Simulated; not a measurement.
## GePt3: iterations to self-consistency

These are results of an electronic-structure code, DFT PBE, scalar-relativistic, plane waves, PAW, not measurements.

```cif
data_structure
_symmetry_space_group_name_H-M 'P 1'
_symmetry_Int_Tables_number 1
_cell_length_a 5.5349
_cell_length_b 5.5349
_cell_length_c 5.5883
_cell_angle_alpha 119.640
_cell_angle_beta 119.640
_cell_angle_gamma 89.960
_cell_volume 122.40
loop_
_atom_site_label
_atom_site_type_symbol
_atom_site_fract_x
_atom_site_fract_y
_atom_site_fract_z
_atom_site_occupancy
Ge1 Ge 0.25129 0.25129 0.50012 1
Ge2 Ge 0.74871 0.74871 0.49988 1
Pt1 Pt 0.25080 0.74920 0.50000 1
Pt2 Pt 0.74920 0.25080 0.50000 1
Pt3 Pt 0.69280 0.69280 0.00227 1
Pt4 Pt 0.30720 0.30720 0.99773 1
Pt5 Pt 0.80842 0.19158 0.00000 1
Pt6 Pt 0.19158 0.80842 0.00000 1
```

The plane-wave cutoff is 420 eV. The Γ-centred k-mesh is 8×8×10. The occupation rule is Gaussian smearing, 0.1 eV. The spin treatment is unpolarised.

Each run starts from superposed atomic densities and uses the program's default quasi-Newton mixer with a history of 8, at most 120 iterations and the default threshold on the density residual; only the mixing preconditioner differs.

| mixing preconditioner | iterations | converged | density residual (eV) at iterations 1, 3, 5 |
| --- | --- | --- | --- |
| kerker-dos | 10 | yes | 7 0.061 0.0019 |
| ldos | 8 | yes | 7 0.24 0.00012 |
| local-kerker | 8 | yes | 7 0.045 0.00016 |
| resta | 9 | yes | 7 0.071 0.00042 |

Cost: 4 runs of about 13 core-minutes in all, on Intel Xeon Processor @ 2.50GHz (Skylake/Cascade Lake) (shared hosts).